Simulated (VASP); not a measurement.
# Ti8H4C5 (a cell with a defect) in VASP: a series of runs, part 2 of 2

VASP 6.6.1.

### Step 4. Molecular dynamics, PBE

File INCAR:

```
SYSTEM = Ti8H4C5
PREC = Accurate
ENCUT = 520
EDIFF = 1E-5
ISMEAR = -1
SIGMA = 0.1
LREAL = Auto
LASPH = .TRUE.
NELM = 100
ALGO = Fast
ISIF = 2
LWAVE = .FALSE.
LCHARG = .FALSE.
GGA = PE
IBRION = 0
NSW = 40
POTIM = 0.5
TEBEG = 1500.0
TEEND = 1500.0
ISYM = 0
NELMIN = 4
RANDOM_SEED = 7064 0 0
MDALGO = 2
SMASS = 0
```

File KPOINTS:

```
Automatic mesh
0
G
  2 2 2
  0 0 0
```

File POSCAR:

```
Ti8H4C5
1.0
   -3.0965590000     -1.7877990000      4.7948800000
    3.0965590000     -1.7877990000      4.7948800000
    0.0000000000      3.5755990000      4.7948800000
Ti H C
8 4 5
Direct
    0.7543130500      0.7557503800      0.7579153100
    0.2192974100      0.2557820700      0.2580386900
    0.2587396000      0.2513260100      0.7587239200
    0.7581261300      0.7167129600      0.2581103100
    0.2579366600      0.7557558700      0.2542914200
    0.7580561100      0.2557837300      0.7192775600
    0.7477963100      0.2450993200      0.2477767800
    0.2463708300      0.7435414000      0.7463485100
    0.0818356500     -0.0265378900     -0.0249410700
    0.4750702300      0.5797183300     -0.0249412500
    0.4750711400     -0.0265378700      0.5818199500
    0.0012191800      0.4998265100      0.5012083200
    0.4951779400      0.4949803400      0.4971451100
   -0.0024837700     -0.0070771400      0.4975008200
   -0.0028360500      0.4949838400     -0.0048386800
    0.5081038600      0.0049708500      0.0080812100
    0.6092131300      0.1066620000      0.1091927800
```

Potentials or basis: VASP PAW PBE potentials, release 64 (Ti_sv, H, C).

Run with:

```sh
> cat potpaw_PBE.64/Ti_sv/POTCAR potpaw_PBE.64/H/POTCAR potpaw_PBE.64/C/POTCAR > POTCAR
> mpirun -np 1 vasp_std > vasp.out
```

OUTCAR:

```text
SYSTEM = Ti8H4C5
   PREC = Accurate
   ENCUT = 520
   EDIFF = 1E-5
   ISMEAR = -1
   LREAL = Auto
   LASPH = .TRUE.
   NELM = 100
   ISIF = 2
   GGA = PE
   IBRION = 0
   NSW = 40
   POTIM = 0.5
   TEBEG = 1500.0
   ISYM = 0
   NELMIN = 4

 ion  position               nearest neighbor table
   1  0.754  0.756  0.758-  15 2.08  14 2.08  16 2.15   8 2.88   6 2.90   4 2.90
   2  0.219  0.256  0.258-  17 1.98  14 2.09  15 2.09  16 2.18   4 2.86   6 2.86   7 2.88   3 2.90
                             5 2.90
   3  0.259  0.251  0.759-  13 2.08  15 2.08  16 2.15   8 2.88   2 2.90   6 2.90
   4  0.758  0.717  0.258-  17 1.98  15 2.09  13 2.09  16 2.18   6 2.86   2 2.86   7 2.88   5 2.90
                             1 2.90
   5  0.258  0.756  0.254-  13 2.08  14 2.08  16 2.15   8 2.88   2 2.90   4 2.90
   6  0.758  0.256  0.719-  17 1.98  14 2.09  13 2.09  16 2.18   4 2.86   2 2.86   7 2.88   3 2.90
                             1 2.90
   7  0.748  0.245  0.248-  17 1.99  13 2.15  15 2.15  14 2.15   4 2.88   6 2.88   2 2.88
   8  0.246  0.744  0.746-  14 2.14  13 2.14  15 2.14   3 2.88   5 2.88   1 2.88
   9  0.082  0.973  0.975-
  10  0.475  0.580  0.975-
  11  0.475  0.973  0.582-
  12  0.001  0.500  0.501-
  13  0.495  0.495  0.497-   5 2.08   3 2.08   4 2.09   6 2.09   8 2.14   7 2.15
  14  0.998  0.993  0.498-   1 2.08   5 2.08   6 2.09   2 2.09   8 2.14   7 2.15
  15  0.997  0.495  0.995-   1 2.08   3 2.08   4 2.09   2 2.09   8 2.14   7 2.15
[... 172 lines left out ...]
  Total       12.6952487     12.6659907      5.1662203     -0.0245676      0.0316691     -0.0548782
  in kB      127.7099313    127.4156062     51.9704388     -0.2471420      0.3185803     -0.5520562
  external PRESSURE =     102.3653254 kB  Pullay stress =       0.0000000 kB
[... 160 lines left out ...]
  ENERGY OF THE ELECTRON-ION-THERMOSTAT SYSTEM (eV)
  ---------------------------------------------------
% ion-electron   TOTEN  =      -132.134553  see above
  kinetic energy EKIN   =         3.052591
  kin. lattice  EKIN_LAT=         0.000000  (temperature 1475.98 K)
  nose potential ES     =        -0.000312
  nose kinetic   EPS    =         0.000002
  ---------------------------------------------------
  total energy   ETOTAL =      -129.082270 eV

[... ionic steps 4 to 37 ...]

--------------------------------------- Ionic step       38  -------------------------------------------

 number of electron     120.0000006 magnetization

------------------------ aborting loop because EDIFF is reached ----------------------------------------
[... 117 lines left out ...]
--------------------------------------- Ionic step       40  -------------------------------------------

 number of electron     120.0000005 magnetization

 Free energy of the ion-electron system (eV)
  ---------------------------------------------------
  ext. energy  EPLUGINS =         0.00000000
  ---------------------------------------------------
  free energy    TOTEN  =      -128.74321095 eV

  energy without entropy =     -128.53033921  energy(sigma->0) =     -128.63677508

 E-fermi :   9.2819     XC(G=0): -12.2901

 val. band max:        9.2742525171   @ k =   0.5000   0.5000   0.5000
 cond. band min:       9.2819582066   @ k =   0.0000   0.5000   0.0000
 fundamental gap:      0.0077056895
 Fermi energy:         9.2819252084

 k-point     1 :       0.0000    0.0000    0.0000
  band No.  band energies     occupation
      1     -47.6063      2.00000
      2     -47.4625      2.00000
      3     -47.3411      2.00000
      4     -47.2970      2.00000
      5     -47.2243      2.00000
      6     -47.1843      2.00000
[... 639 lines left out ...]
  ENERGY OF THE ELECTRON-ION-THERMOSTAT SYSTEM (eV)
  ---------------------------------------------------
% ion-electron   TOTEN  =      -128.743211  see above
  kinetic energy EKIN   =         3.134944
  kin. lattice  EKIN_LAT=         0.000000  (temperature 1515.80 K)
  nose potential ES     =        -3.576842
  nose kinetic   EPS    =         0.104654
  ---------------------------------------------------
  total energy   ETOTAL =      -129.080455 eV
```

OSZICAR:

```text
N       E                     dE             d eps       ncg     rms          rms(c)
DAV:   1     0.179176804922E+04    0.17918E+04   -0.57778E+04  1152   0.207E+03
DAV:   2     0.151834653088E+03   -0.16399E+04   -0.16004E+04  1152   0.653E+02
DAV:   3    -0.131572898396E+03   -0.28341E+03   -0.27709E+03  1608   0.228E+02
[... 454 lines left out ...]
RMM:   2    -0.128743030550E+03   -0.55211E-03   -0.56097E-03  1429   0.361E-01    0.169E-02
RMM:   3    -0.128743153656E+03   -0.12311E-03   -0.12693E-03  1589   0.126E-01    0.138E-02
RMM:   4    -0.128743189745E+03   -0.36088E-04   -0.39988E-04  1574   0.606E-02    0.132E-02
RMM:   5    -0.128743202169E+03   -0.12424E-04   -0.14698E-04  1229   0.320E-02    0.934E-03
RMM:   6    -0.128743210946E+03   -0.87770E-05   -0.88444E-05  1162   0.246E-02
     40 T=  1516. E= -.12908046E+03 F= -.12874321E+03 E0= -.12863678E+03  EK= 0.31349E+01 SP= -.36E+01 SK= 0.10E+00
```

Run time: 39 min. Hardware: 1 thread of Intel Xeon 6975P-C (Granite Rapids), shared host; peak memory 0.47 GiB.

The path:
| step | potential energy change (eV) | largest force (eV/Å) | pressure (GPa) | volume (Å³) | temperature (K) |
| --- | --- | --- | --- | --- | --- |
| 1 | 0.0000 | 0.0505 | 10.24 | 159.27 | 1500 |
| 2 | 0.0085 | 0.2403 | 10.30 | 159.27 | 1494 |
| 3 | 0.0456 | 0.4637 | 10.36 | 159.27 | 1476 |
| 4 | 0.1085 | 0.7443 | 10.49 | 159.27 | 1446 |
| 5 | 0.1967 | 1.0722 | 10.65 | 159.27 | 1406 |
| 6 | 0.3090 | 1.4369 | 10.86 | 159.27 | 1355 |
| 7 | 0.4425 | 1.8267 | 11.11 | 159.27 | 1298 |
| 8 | 0.5920 | 2.2229 | 11.37 | 159.27 | 1237 |
| 9 | 0.7504 | 2.6004 | 11.64 | 159.27 | 1176 |
| 10 | 0.9092 | 2.9633 | 11.91 | 159.27 | 1120 |
| 11 | 1.0592 | 3.2568 | 12.16 | 159.27 | 1075 |
| 12 | 1.1922 | 3.4536 | 12.37 | 159.27 | 1044 |
| 13 | 1.3026 | 3.5467 | 12.53 | 159.27 | 1031 |
| 14 | 1.3883 | 3.5210 | 12.66 | 159.27 | 1038 |
| 15 | 1.4516 | 3.3878 | 12.74 | 159.27 | 1064 |
| 16 | 1.4981 | 3.2117 | 12.78 | 159.27 | 1108 |
| 17 | 1.5356 | 3.3694 | 12.79 | 159.27 | 1166 |
| 18 | 1.5723 | 3.5259 | 12.78 | 159.27 | 1236 |
| 19 | 1.6154 | 3.6688 | 12.79 | 159.27 | 1314 |
| 20 | 1.6699 | 3.7992 | 12.81 | 159.27 | 1397 |
| 21 | 1.7386 | 3.9134 | 12.85 | 159.27 | 1482 |
| 22 | 1.8221 | 4.0160 | 12.92 | 159.27 | 1568 |
| 23 | 1.9186 | 4.0993 | 13.00 | 159.27 | 1652 |
| 24 | 2.0252 | 4.1653 | 13.09 | 159.27 | 1734 |
| 25 | 2.1376 | 4.2140 | 13.21 | 159.27 | 1813 |
| 26 | 2.2510 | 4.2428 | 13.32 | 159.27 | 1888 |
| 27 | 2.3610 | 4.2496 | 13.44 | 159.27 | 1956 |
| 28 | 2.4634 | 4.2370 | 13.56 | 159.27 | 2018 |
| 29 | 2.5558 | 4.1971 | 13.63 | 159.27 | 2070 |
| 30 | 2.6376 | 4.1398 | 13.71 | 159.27 | 2110 |
| 31 | 2.7102 | 4.0614 | 13.76 | 159.27 | 2134 |
| 32 | 2.7769 | 3.9635 | 13.82 | 159.27 | 2138 |
| 33 | 2.8421 | 3.8544 | 13.87 | 159.27 | 2121 |
| 34 | 2.9101 | 3.8511 | 13.95 | 159.27 | 2082 |
| 35 | 2.9841 | 3.8454 | 14.03 | 159.27 | 2019 |
| 36 | 3.0661 | 3.8334 | 14.12 | 159.27 | 1937 |
| 37 | 3.1554 | 3.8158 | 14.24 | 159.27 | 1840 |
| 38 | 3.2495 | 3.7929 | 14.39 | 159.27 | 1733 |
| 39 | 3.3447 | 3.7688 | 14.54 | 159.27 | 1624 |
| 40 | 3.4370 | 3.7390 | 14.70 | 159.27 | 1516 |

Caveat: the k mesh is coarse (spacing up to 0.63 Å⁻¹), so the values aren't converged.
